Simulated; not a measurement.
Mg2Si, single run

Run with:

```bash
dft run input.yaml --threads 1 --pin off --max-ram 2560MiB --backend cpu --events-out ev --progress --plain --runs-dir out
```

input.yaml:

```yaml
crystal:
  lattice:
    - [0.0, 3.18263178, 3.18263178]
    - [3.18263178, 0.0, 3.18263178]
    - [3.18263178, 3.18263178, 0.0]
  atoms:
    - { symbol: Xx, position: [0.25, 0.25, 0.25] }
    - { symbol: Mg, position: [0.75, 0.75, 0.75] }
    - { symbol: Si, position: [0.0, 0.0, 0.0] }
  symmetry: { tolerance: 0.0003 }
kpoints:
  mp_grid: { grid: [5, 5, 5], shift: [0, 0, 0] }
magnetization:
  spin_polarized: false
scf:
  occupations: { method: fermi_dirac }
  max_iter: 100
hamiltonian:
  pseudopotentials: { kind: paw }
  xc: r2scan
basis:
  ecutwfc: 500
output:
  forces: true
  stress: true
  eigenvalues: true
```

Origin of the cell: a database entry, scaled a little.

Output:

```
Error: YAML parse error: error: line 7 column 17: `Xx` is not an element symbol (H … Og, case-exact)
 --> <input>:7:17
  |
5 |     - [3.182632, 3.182632, 0.0]
6 |   atoms:
7 |     - { symbol: Xx, position: [0.25, 0.25, 0.25] }
  |                 ^ `Xx` is not an element symbol (H … Og, case-exact)
8 |     - { symbol: Mg, position: [0.75, 0.75, 0.75] }
9 |     - { symbol: Si, position: [0.0, 0.0, 0.0] }
  |
```

Q: Why did it fail?

A: It holds an unknown element: `crystal.atoms[0].symbol` typed as Xx. The input was rejected before any iteration.

The run behind this (3 atoms in its input) lasted 0.01 s of wall time on one thread (processor not recorded). The program was a development build.
